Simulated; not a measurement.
Crystal: La3AlN.

```
La Al N
1.0
     5.09752    0.00000    0.00000
     0.00000    5.09752    0.00000
     0.00000    0.00000    5.09752
La Al N
3 1 1
Direct
  0.50000 0.00000 0.50000
  0.00000 0.50000 0.50000
  0.50000 0.50000 0.00000
  0.00000 0.00000 0.00000
  0.50000 0.50000 0.50000
```

The cell comes from a database or a generator and needn't be the stable form of this composition.

```yaml
Program: an electronic-structure code
Task: relaxation of cell and atoms
Functional: LDA
Potentials_or_basis: built-in PAW
Cutoff: "420 eV (not typed: the program's choice for these potentials)"
k_mesh: 5 × 5 × 5
Occupations: fermi-dirac, width 0.05 eV
Spin: no spin polarisation
```

At the start: volume 26.49 Å³/atom.

Problem. Where does the relaxation end?

Solution. It ends after 6 steps and the volume is 24.81 Å³/atom (-6.4 %); space group Pm-3m (No. 221, to 0.05 Å).

The path:
| step | energy change (eV) | largest force (eV/Å) | volume (Å³) |
| --- | --- | --- | --- |
| 1 | 0.0000 | 0.0000 | 132.46 |
| 2 | -0.1221 | 0.0000 | 124.96 |
| 3 | -0.1240 | 0.0000 | 124.17 |
| 4 | -0.1202 | 0.0000 | 124.17 |
| 5 | -0.1203 | 0.0000 | 124.04 |
| 6 | -0.1202 | 0.0000 | 124.04 |

Final structure:
```yaml
crystal:
  lattice:
    - [4.98718, 0.00000, 0.00000]
    - [0.00000, 4.98718, 0.00000]
    - [0.00000, 0.00000, 4.98718]
  atoms:
    - { symbol: La, position: [0.50000, 0.00000, 0.50000] }
    - { symbol: La, position: [0.00000, 0.50000, 0.50000] }
    - { symbol: La, position: [0.50000, 0.50000, 0.00000] }
    - { symbol: Al, position: [0.00000, 0.00000, 0.00000] }
    - { symbol: N, position: [0.50000, 0.50000, 0.50000] }
```

Caveat: the plane-wave basis is chosen anew once the cell has moved, so the energies of steps on either side of that aren't comparable; the PAW data sets come from PBE, with cores solved anew for the run's functional, which leaves a small shift of forces and pressure.

Time and hardware: the LDA cell relaxation behind this (5 atoms in its input) took 34 s on 2 threads of Intel Xeon at 2.5 GHz (Skylake/Cascade Lake), with a peak memory of 0.43 GiB. The command was `dft run input.yaml --threads 2 --pin off --max-ram 5632MiB --backend cpu --events-out ev --progress --plain --runs-dir out`. The host was shared with other jobs. The program was a development build.
